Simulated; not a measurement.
**Does relaxation matter for the field gradients of WO3 with Ta replacing W?**

Start: a cell of WO3 (space group Pnma) built from an entry of the Crystallography Open Database (COD), with all atoms left at the host's positions.

Space group Pm (No. 6); a = 7.5700, b = 7.3410, c = 7.7540 Å.

```csv
site,Wyckoff,site symmetry,x,y,z
Ta,1a,m,0.0300,0.0000,0.4680
W2,1b,m,0.4700,0.5000,0.9680
W3,1a,m,0.5300,0.0000,0.0320
W4,1b,m,0.9700,0.5000,0.5320
W5,1a,m,0.0290,0.0000,0.9690
W6,1b,m,0.4710,0.5000,0.4690
W7,1a,m,0.5290,0.0000,0.5310
W8,1b,m,0.9710,0.5000,0.0310
O9,1a,m,0.0040,0.0000,0.7380
O10,1b,m,0.4960,0.5000,0.2380
O11,1a,m,0.5040,0.0000,0.7620
O12,1b,m,0.9960,0.5000,0.2620
O13,2c,1,0.0000,0.7500,0.0000
O14,2c,1,0.5000,0.7500,0.5000
O17,2c,1,0.0000,0.7500,0.5000
O18,2c,1,0.5000,0.7500,0.0000
O21,1a,m,0.0150,0.0000,0.2240
O22,1b,m,0.4850,0.5000,0.7240
O23,1a,m,0.5150,0.0000,0.2760
O24,1b,m,0.9850,0.5000,0.7760
O25,1a,m,0.2690,0.0000,0.9730
O26,1b,m,0.2310,0.5000,0.4730
O27,1a,m,0.7690,0.0000,0.5270
O28,1b,m,0.7310,0.5000,0.0270
O29,1a,m,0.2780,0.0000,0.5290
O30,1b,m,0.2220,0.5000,0.0290
O31,1a,m,0.7780,0.0000,0.9710
O32,1b,m,0.7220,0.5000,0.4710
```

One atom of each set is listed.

The numbers come from a DFT calculation (PBE, plane waves and PAW, scalar-relativistic, 420 eV cutoff, Γ-centred 3×3×3 k-points, Fermi–Dirac smearing 0.01 eV, cell charge -1).

The largest force at the start is 6.3 eV/Å. Relaxing the ions at fixed cell moves them by 0.622 Å at most (atom 30, O) and 0.293 Å rms.

```json
{"site": "Ta", "moved (Å)": "0.046", "first shell before": "6 O at 1.87–2.10 Å", "first shell after": "6 O at 1.84–2.21 Å", "V_zz before (10²¹ V/m²)": "-30.4", "η before": "0.51"}
{"site": "W3", "moved (Å)": "0.033", "first shell before": "6 O at 1.87–2.10 Å", "first shell after": "6 O at 1.76–2.16 Å", "V_zz before (10²¹ V/m²)": "-24.5", "η before": "0.54"}
{"site": "W5", "moved (Å)": "0.046", "first shell before": "6 O at 1.80–1.98 Å", "first shell after": "6 O at 1.78–2.13 Å", "V_zz before (10²¹ V/m²)": "-6.52", "η before": "0.16"}
{"site": "W6", "moved (Å)": "0.090", "first shell before": "6 O at 1.80–1.98 Å", "first shell after": "6 O at 1.77–2.19 Å", "V_zz before (10²¹ V/m²)": "13.38", "η before": "0.29"}
{"site": "W7", "moved (Å)": "0.035", "first shell before": "6 O at 1.80–1.98 Å", "first shell after": "6 O at 1.77–2.20 Å", "V_zz before (10²¹ V/m²)": "-19.35", "η before": "0.68"}
{"site": "W8", "moved (Å)": "0.041", "first shell before": "6 O at 1.80–1.98 Å", "first shell after": "6 O at 1.76–2.16 Å", "V_zz before (10²¹ V/m²)": "8.50", "η before": "0.04"}
{"site": "O10", "moved (Å)": "0.510", "first shell before": "2 W at 1.80–2.10 Å, angle 169°", "first shell after": "2 W at 1.77–2.18 Å, angle 164°", "V_zz before (10²¹ V/m²)": "4.71", "η before": "0.74"}
{"site": "O11", "moved (Å)": "0.497", "first shell before": "2 W at 1.80–2.10 Å, angle 169°", "first shell after": "2 W at 1.77–2.16 Å, angle 163°", "V_zz before (10²¹ V/m²)": "-5.14", "η before": "0.85"}
{"site": "O17", "moved (Å)": "0.056", "first shell before": "1 Ta at 1.87 Å, 1 W at 1.87 Å, angle 180°", "first shell after": "1 W at 1.84 Å, 1 Ta at 1.92 Å, angle 176°", "V_zz before (10²¹ V/m²)": "3.44", "η before": "0.57"}
{"site": "O21", "moved (Å)": "0.392", "first shell before": "1 Ta at 1.90 Å, 1 W at 1.98 Å, angle 173°", "first shell after": "1 Ta at 1.84 Å, 1 W at 2.05 Å, angle 166°", "V_zz before (10²¹ V/m²)": "2.42", "η before": "0.85"}
{"site": "O22", "moved (Å)": "0.355", "first shell before": "2 W at 1.90–1.98 Å, angle 173°", "first shell after": "2 W at 1.76–2.19 Å, angle 152°", "V_zz before (10²¹ V/m²)": "3.04", "η before": "0.72"}
{"site": "O23", "moved (Å)": "0.343", "first shell before": "2 W at 1.90–1.98 Å, angle 173°", "first shell after": "2 W at 1.76–2.20 Å, angle 154°", "V_zz before (10²¹ V/m²)": "2.81", "η before": "0.46"}
{"site": "O24", "moved (Å)": "0.467", "first shell before": "2 W at 1.90–1.98 Å, angle 173°", "first shell after": "2 W at 1.77–2.16 Å, angle 164°", "V_zz before (10²¹ V/m²)": "-4.10", "η before": "0.77"}
{"site": "O26", "moved (Å)": "0.564", "first shell before": "2 W at 1.82–2.03 Å, angle 168°", "first shell after": "2 W at 1.78–2.13 Å, angle 158°", "V_zz before (10²¹ V/m²)": "4.29", "η before": "0.30"}
{"site": "O27", "moved (Å)": "0.542", "first shell before": "1 W at 1.82 Å, 1 Ta at 2.03 Å, angle 168°", "first shell after": "1 W at 1.81 Å, 1 Ta at 2.10 Å, angle 159°", "V_zz before (10²¹ V/m²)": "1.40", "η before": "0.32"}
{"site": "O30", "moved (Å)": "0.622", "first shell before": "2 W at 1.90–1.94 Å, angle 166°", "first shell after": "2 W at 1.78–2.12 Å, angle 158°", "V_zz before (10²¹ V/m²)": "5.13", "η before": "0.29"}
```

(1) How do the gradients change?

## Answers

(1) 

```tsv
site	V_zz after	η after	change of V_zz
Ta	-19.21	0.73	+11.21
W3	-16.35	0.99	+8.16
W5	20.7	0.13	–
W6	23.6	0.91	+10.19
W7	26.4	0.58	–
W8	-25.7	0.51	–
O10	2.52	0.14	-2.19
O11	-2.64	0.98	+2.50
O17	4.33	0.34	+0.89
O21	2.43	0.00	+0.01
O22	2.51	0.30	-0.53
O23	2.14	0.92	-0.67
O24	2.81	0.84	–
O26	3.72	0.23	-0.57
O27	-3.13	0.98	–
O30	2.97	0.20	-2.16
```

The largest change of V_zz along a kept axis is on Ta, from -30.4 to -19.21. The whole tensor moves most on W8, by 21.25 along its most changed direction. In per cent, |V_zz| changes by -37 on Ta, -33 to +76 on W, -49 to +26 on O (all sites that start above 2, bar those whose gradient vanishes or changes sign or whose main axis turns by over 40°). Where |V_zz| stays above 0.1 and the axes keep their order, η moves most on O21, from 0.85 to 0.00. On W6, O26, O22, O23 V_xx and V_yy change places (or their axes turn by over 50°), so the two values of η hide a larger change. On W7, W8, W5, O24, O27 the largest principal value lies along another axis in the second run, so the two V_zz can't be compared directly. The table leaves out 12 of the 28 sites, with |V_zz| up to 39.89; their tensors move by 12.18 at most along any direction. The statements above cover all sites. The electronic state changes along with the positions (a gap opens), so the changes aren't those of geometry alone. The host's own positions weren't relaxed first, so part of the change far from the defect can be the host's relaxation.

The defect repeats with the cell of 32 atoms, so it feels its images: sites between two images don't show the values beside a lone defect, and zeros or small values of η there can come from the images' arrangement. O and W carry a gradient in the pure host already, so the values there aren't the defect's effect alone. A uniform background compensates the cell's charge. Without spin–orbit coupling the gradients at and beside Ta and W can be off by some per cent, at some sites by more. With these PAW files V_zz is typically within 2 to 3 % of all-electron values, but misses above 10 % occur on Ta.
Before: The run isn't spin-polarised, and a state with spin may lie lower. Forces reach 1.8 eV/Å even beyond 5.5 Å from the defect, so the host's positions may themselves be off equilibrium. The defect cell has no gap above 0.1 eV on its mesh, so the values can hang on the smearing and the k-mesh. The cell keeps the host's lattice, where the PBE pressure is 9 GPa (in a charged cell this depends on the convention for the mean potential). The neighbours have not yet relaxed around the defect (largest force 6.3 eV/Å), so the values at and beside it are those of a strained start, not of the defect in a real crystal.
After: The relaxation keeps the site symmetry m of the start, so the impurity can move only within its mirror plane; a start off the site could end lower. The cell keeps the host's lattice, where the PBE pressure is 7 GPa (in a charged cell this depends on the convention for the mean potential).

Timing: of two timed runs behind this (inputs of 32 atoms), the shorter needed 3.3 min of wall time and the longer 18 min, on one thread of Arm Neoverse V1. Launch command: `dft run input.yaml --threads 1 --pin off --max-ram 3072MiB --backend cpu --events-out ev --progress --plain --runs-dir out`. The machines were shared with other jobs. The program was a development build.
